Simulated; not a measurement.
# TePt (P6_3/mmc): settings compared

The runs below take TePt through band structure, with PBEsol, PBEsol+U.

All numbers are computed with an electronic-structure code; they aren't measurements. Logs are shortened: lines on timing, memory, paths and dates and some standing lists are left out, and cuts for length are marked.

**1. The crystal as given**

It takes space group P6_3/mmc (No. 194, hexagonal). Conventional cell: a = 4.263 Å, b = 4.263 Å, c = 5.662 Å, α = 90.00°, β = 90.00°, γ = 120.00°. Pt (site symmetry -3m) is surrounded by 2 Pt at 2.83 Å and 6 Te at 2.84 Å. Te (site symmetry -6m2) is surrounded by 6 Pt at 2.84 Å.

Measurements of this composition are mostly on another form, of space group No. 166.

**2. Band structure, PBEsol**

The input, input.yaml:

```yaml
crystal:
  lattice:
    - [4.2628798384, 0.0, 0.0]
    - [-2.1314399192, 3.6917622333, 0.0]
    - [0.0, 0.0, 5.661771]
  atoms:
    - { symbol: Pt, position: [0.0, 0.0, 0.0] }
    - { symbol: Pt, position: [0.0, 0.0, 0.5] }
    - { symbol: Te, position: [0.3333333333, 0.6666666667, 0.25] }
    - { symbol: Te, position: [0.6666666667, 0.3333333333, 0.75] }
hamiltonian:
  xc: pbesol
  pseudopotentials: { kind: paw }
kpoints:
  mp_grid: { grid: [7, 7, 5] }
  band_path:
    path:
      - [[0.0, 0.0, 0.0], [0.5, 0.0, 0.0], [0.3333333333, 0.3333333333, 0.0], [0.0, 0.0, 0.0], [0.0, 0.0, 0.5], [0.5, 0.0, 0.5], [0.3333333333, 0.3333333333, 0.5], [0.0, 0.0, 0.5]]
      - [[0.5, 0.0, 0.5], [0.5, 0.0, 0.0]]
      - [[0.3333333333, 0.3333333333, 0.0], [0.3333333333, 0.3333333333, 0.5]]
    npoints: 14
scf:
  occupations: { method: fermi_dirac, width: 0.05 }
  n_extra_bands: 10
output:
  forces: true
  stress: true
  eigenvalues: true
  fatbands: true
```

Potentials or basis: built-in PAW.

Launch:

```
$ dft run input.yaml --threads 2 --pin off --max-ram 5632MiB --backend cpu --events-out ev --progress --plain --runs-dir out
```

The program printed:

```text
Warning: RAYON_NUM_THREADS=2 ignored (pool sized by the plan → 2); use --threads N
scf.n_extra_bands = 10 over 34 filled bands (N_el = 68.0): the run solves 44 bands
Engine: dft, x86_64-unknown-linux-gnu
Pseudopotentials: kind: paw
Pseudopotential: Pt, paw, valence charge 18, recommended cutoff 420 eV (normal), Pt.paw
Pseudopotential: Te, paw, valence charge 16, recommended cutoff 420 eV (normal), Te.paw
Functional definition: PBEsol
  exchange = pbesol_x
  correlation = pbesol_c
Crystal: 4 atoms, lattice volume = 89.102 Å³
Basis set: ecut = 420 eV, 1741 PW (Γ), exchange–correlation on 60×60×80 points (8 copies of the dense FFT grid, shifted against one another)
Bands: 44, of which v1, the nominal top of the filled ones, is band 34 counted from 1 (33 counted from 0)
Symmetry: 24 space group operations
Space group: P63/mmc (ITA 194), of the structure as read, at distance tolerance 4.5e-5 Å
k-points: 24 of 245
Non-local potential: Pt, projectors of the file, l = 0: 3, l = 1: 2, l = 2: 2, l = 3: 1
Non-local potential: Te, projectors of the file, l = 0: 2, l = 1: 2, l = 2: 2, l = 3: 2
PAW form: soft (Blöchl's): semilocal exchange-correlation on the pseudo side does not see the compensation charge
PAW frozen core: Pt, regenerated for the run's functional, and the local potential with it (the file was generated under x = pbe(κ = 0.804, μ = 0.2195149727645171), c = pbe(β = 0.06672455060314922))
PAW frozen core: Te, regenerated for the run's functional, and the local potential with it (the file was generated under x = pbe(κ = 0.804, μ = 0.2195149727645171), c = pbe(β = 0.06672455060314922))
PAW one-centre angular grid: Pt, 590 points (default); XC on 64 Gauss nodes
PAW one-centre angular grid: Te, 590 points (default); XC on 64 Gauss nodes
Initial density: superposition of atomic densities (neutral atoms: chi_scale 0, normalization atom), corrected by the library's trained network
Initial wavefunctions: pseudopotential atomic-orbital guess
Functional: x = pbesol(κ = 0.804, μ = 0.12345679012345678), c = pbesol(β = 0.046)
SCF iter   1: F=—  HF=-38571.444497 eV  |F-HF|=—  |Δ(HF+E_count)|=         —  Δρ=5.81e-3  dr2=3.08e-2  ethr=1.77e-3  ⟨swp⟩=6.2  Hψ=4284  notcnv=0  defer=19
preconditioner: auto → LDOS  [metal: Δε(μ)=0.033 eV  Ē_g=9.779 eV  σ=0.050 eV  W_gap=0.16  n_scr=22 (ndim 8)  ℏωp=22.3 eV  f_vac=0.025  D(μ)=2.92/eV (n_scr^D=22)  β→1.0]
SCF iter   2: F=—  HF=-38571.439460 eV  |F-HF|=—  |Δ(HF+E_count)|=   5.04e-3  Δρ=2.70e-3  dr2=4.89e-3  ethr=4.53e-5  ⟨swp⟩=2.0  Hψ=2093  notcnv=0  defer=61
SCF iter   3: F=—  HF=-38571.437401 eV  |F-HF|=—  |Δ(HF+E_count)|=   2.06e-3  Δρ=4.84e-4  dr2=2.63e-4  ethr=7.20e-6  ⟨swp⟩=2.0  Hψ=1767  notcnv=0  defer=61
SCF iter   4: F=—  HF=-38571.437340 eV  |F-HF|=—  |Δ(HF+E_count)|=   6.13e-5  Δρ=6.84e-5  dr2=6.99e-6  ethr=3.87e-7  ⟨swp⟩=2.3  Hψ=1444  notcnv=0  defer=61
SCF iter   5: F=—  HF=-38571.437333 eV  |F-HF|=—  |Δ(HF+E_count)|=   7.06e-6  Δρ=1.27e-5  dr2=1.29e-7  ethr=1.03e-8  ⟨swp⟩=2.0  Hψ=1260  notcnv=0  defer=61
SCF iter   6: F=-38571.437332 eV  HF=-38571.437332 eV  |F-HF|=1.14e-9  |Δ(HF+E_count)|=   3.46e-8  Δρ=1.92e-6  dr2=1.18e-9  ethr=1.47e-10  ⟨swp⟩=9.5  Hψ=4832  notcnv=0
SCF 1 converged in 6 iterations: F = -38571.437332 eV  dr2 = 1.18e-9
NSCF: frozen V_eff on 129 k-points
SCF converged after 6 iterations
Free energy (F): -38571.437332 eV
Harris-Foulkes:  -38571.437332 eV  (|F-HF|=1.14e-9)
Internal energy: -38571.415142 eV  (E = F + TS)
E sigma→0 (E₀):  -38571.426237 eV
Entropy (-TS):   -0.022190 eV (-5.548 meV/atom)
Fermi energy:    15.119431 eV
--- Per-component energies (eV) ---
  E_band       = -897.706926
  E_kinetic    = 1639.883397
  E_local      = -6095.024206  (includes V_loc(G=0)·N_el)
  E_nonlocal   = -208.138216
  E_hartree    = 2961.654247
  E_xc         = -767.516572
  E_vxc        = -813.284186  (∫ρ·V_xc dr)
  E_paw        = -27803.461682  (= ΣΔE_a)
  E_vpaw       = -1344.452461  (= ΣTr[D̂ρ^β])
  E_aug_tail   = 0.000017  (compensation charges beyond the density's cutoff)
  E_ewald      = -8300.135720
  E_core_change = 1.323593  (= ΣΔE_core)
  E_smearing   = -0.022190  (= −TS)
  E_closure    = 0.000000  (closes the sum)
  Σ components = -38571.437332   (vs F -38571.437332, Δ=0.00e0)
--- Forces (eV/Å), atoms counted from 1 ---
  atom   1  Pt     0.00000000     0.00000000     0.00000000
  atom   2  Pt     0.00000000     0.00000000     0.00000000
  atom   3  Te     0.00000000    -0.00000000     0.00000000
  atom   4  Te     0.00000000     0.00000000     0.00000000
  max |Σ_I F_I| component: 5.78e-19 eV/Å
--- Stress (GPa, compression-positive) ---
       -4.368915       0.000000       0.000000
        0.000000      -4.368915       0.000000
        0.000000       0.000000      -6.081939
  P = ⅓ Tr σ = -4.9399 GPa (-49.399 kbar)
--- Band table (eV; the first three rows and the last of 24) ---
  k-point 0: bands = ["-83.2423", "-83.2340", "-37.5899", "-37.4473", "-37.4473", "-37.4282", "-37.4282", "-37.3872", "-22.5869", "-22.5869", "-22.5852", "-22.5852", "-22.5543", "-22.5543", "-22.5441", "-22.5441", "-22.5391", "-22.5384", "1.3676", "3.8628", "8.1697", "9.2923", "9.2923", "9.9203", "11.2122", "11.2122", "11.9120", "11.9120", "13.2596", "13.2596", "13.5533", "13.5533", "15.2900", "15.5911", "16.4588", "16.8977", "17.2202", "17.2202", "19.7514", "19.7514", "22.5327", "22.5327", "22.8631", "23.4120"]
  k-point 1: bands = ["-83.2415", "-83.2348", "-37.5707", "-37.4455", "-37.4455", "-37.4301", "-37.4301", "-37.4067", "-22.5868", "-22.5868", "-22.5854", "-22.5854", "-22.5533", "-22.5533", "-22.5450", "-22.5450", "-22.5390", "-22.5385", "1.5289", "3.4670", "8.7544", "9.4461", "9.4461", "10.1912", "11.3413", "11.3413", "11.4234", "11.4234", "12.7607", "12.7607", "14.0530", "14.4252", "14.4252", "14.5598", "17.0374", "17.0374", "17.5378", "17.7072", "19.9275", "19.9275", "21.4021", "21.9742", "21.9742", "23.2301"]
  k-point 2: bands = ["-83.2394", "-83.2369", "-37.5204", "-37.4578", "-37.4407", "-37.4407", "-37.4348", "-37.4348", "-22.5864", "-22.5864", "-22.5859", "-22.5859", "-22.5506", "-22.5506", "-22.5475", "-22.5475", "-22.5389", "-22.5386", "1.9939", "2.6969", "9.8949", "9.8949", "10.0113", "10.5946", "10.5946", "10.7278", "11.7038", "11.7038", "12.2192", "12.2192", "12.6713", "13.0923", "15.5353", "15.5353", "16.4661", "16.4661", "18.6439", "18.7605", "20.3869", "20.3869", "20.5178", "21.0816", "21.0816", "21.3102"]
  k-point 23: bands = ["-83.2394", "-83.2369", "-37.5203", "-37.4577", "-37.4418", "-37.4415", "-37.4359", "-37.4356", "-22.5859", "-22.5854", "-22.5852", "-22.5846", "-22.5516", "-22.5501", "-22.5497", "-22.5476", "-22.5371", "-22.5371", "3.0918", "3.1737", "8.5116", "9.0635", "9.3935", "9.8294", "10.5835", "10.7870", "11.5752", "12.1140", "12.1767", "12.3620", "12.7571", "12.8593", "13.3118", "13.6109", "16.5504", "17.2694", "18.6527", "18.9613", "20.2607", "20.9464", "22.5538", "22.7055", "23.5276", "23.9410"]
```

Wall time 6 s (2 threads of Intel Xeon 6975P-C (Granite Rapids), shared host); peak memory 0.56 GiB.

What came out:

```
Free energy            : -38571.4373 eV
Pressure               : -4.9 GPa
Band gap on the k mesh : none (metal or under the smearing width)
```

Levels at the corners of the path, in eV from the Fermi level:
```
point  band 31  band 32  band 33  band 34  band 35  band 36  band 37  band 38
    Γ    -1.57    -1.57     0.17     0.47     1.34     1.78     2.10     2.10
    M    -2.43    -2.02    -1.85    -1.58     1.24     2.38     3.41     3.58
    K    -1.94    -1.94    -1.03    -1.03    -0.42    -0.42     2.37     4.46
    Γ    -1.57    -1.57     0.17     0.47     1.34     1.78     2.10     2.10
    A    -2.51    -2.51     0.92     0.92     0.92     0.92     3.80     3.80
    L    -2.77    -2.77    -0.40    -0.40     0.37     0.37     2.46     2.46
    H    -2.20    -2.20    -1.84    -1.84     2.30     2.30     3.92     3.92
    A    -2.51    -2.51     0.92     0.92     0.92     0.92     3.80     3.80
    L    -2.77    -2.77    -0.40    -0.40     0.37     0.37     2.46     2.46
    M    -2.43    -2.02    -1.85    -1.58     1.24     2.38     3.41     3.58
    K    -1.94    -1.94    -1.03    -1.03    -0.42    -0.42     2.37     4.46
    H    -2.20    -2.20    -1.84    -1.84     2.30     2.30     3.92     3.92
```

Caveat: spin-orbit coupling is left out, which moves the levels of the heavy elements; the PAW data sets come from PBE, with cores solved anew for the run's functional, which leaves a small shift of forces and pressure.

**3. Band structure, PBEsol+U**

input.yaml: that of step 2 with these lines changed.

```diff
@@ -13,2 +13,3 @@
   pseudopotentials: { kind: paw }
+  hubbard: { sites: [{ species: Pt, l: d, u_eff: 1.0 }] }
 kpoints:
@@ -28,2 +29,2 @@
   eigenvalues: true
-  fatbands: true
+  fatbands: false
```

Potentials or basis: built-in PAW.

Launch:

```
$ dft run input.yaml --threads 2 --pin off --max-ram 5632MiB --backend cpu --events-out ev --progress --plain --runs-dir out
```

Wall time 5.1 s (2 threads of Intel Xeon 6975P-C (Granite Rapids), shared host); peak memory 0.71 GiB.

Results (log left out):

```yaml
Free_energy: -38570.6542 eV
Pressure: -5.0 GPa
Band_gap_on_the_k_mesh: none (metal or under the smearing width)
```

Stress tensor (GPa, compression positive):
```
-4.50  0.00  0.00
 0.00 -4.50  0.00
 0.00  0.00 -5.97
```

Levels at the corners of the path, in eV from the Fermi level:
```
point  band 30  band 31  band 32  band 33  band 34  band 35  band 36  band 37  band 38  band 39
    Γ    -2.07    -1.50    -1.50     0.21     0.35     1.43     1.86     2.10     2.10     4.72
    M    -2.90    -2.56    -2.25    -2.07    -1.66     1.20     2.39     3.50     3.66     3.98
    K    -2.68    -2.17    -2.17    -1.07    -1.07    -0.45    -0.45     2.43     4.54     7.00
    Γ    -2.07    -1.50    -1.50     0.21     0.35     1.43     1.86     2.10     2.10     4.72
    A    -3.43    -2.52    -2.52     0.92     0.92     0.92     0.92     3.88     3.88     5.61
    L    -3.02    -2.98    -2.98    -0.42    -0.42     0.36     0.36     2.53     2.53     6.88
    H    -3.26    -2.31    -2.31    -2.01    -2.01     2.30     2.30     4.01     4.01     5.02
    A    -3.43    -2.52    -2.52     0.92     0.92     0.92     0.92     3.88     3.88     5.61
    L    -3.02    -2.98    -2.98    -0.42    -0.42     0.36     0.36     2.53     2.53     6.88
    M    -2.90    -2.56    -2.25    -2.07    -1.66     1.20     2.39     3.50     3.66     3.98
    K    -2.68    -2.17    -2.17    -1.07    -1.07    -0.45    -0.45     2.43     4.54     7.00
    H    -3.26    -2.31    -2.31    -2.01    -2.01     2.30     2.30     4.01     4.01     5.02
```

Eigenvalues of the final occupation matrices:
```tsv
site	spin	trace	eigenvalues
site 1	1	4.56	0.85 0.85 0.91 0.97 0.97
site 2	1	4.56	0.85 0.85 0.91 0.97 0.97
```

Caveat: spin-orbit coupling is left out, which moves the levels of the heavy elements; U without spin polarisation on a metal has little footing; the PAW data sets come from PBE, with cores solved anew for the run's functional, which leaves a small shift of forces and pressure; the U is typed as a test and isn't derived for this compound.

(Part 1 of 2 ends here.)
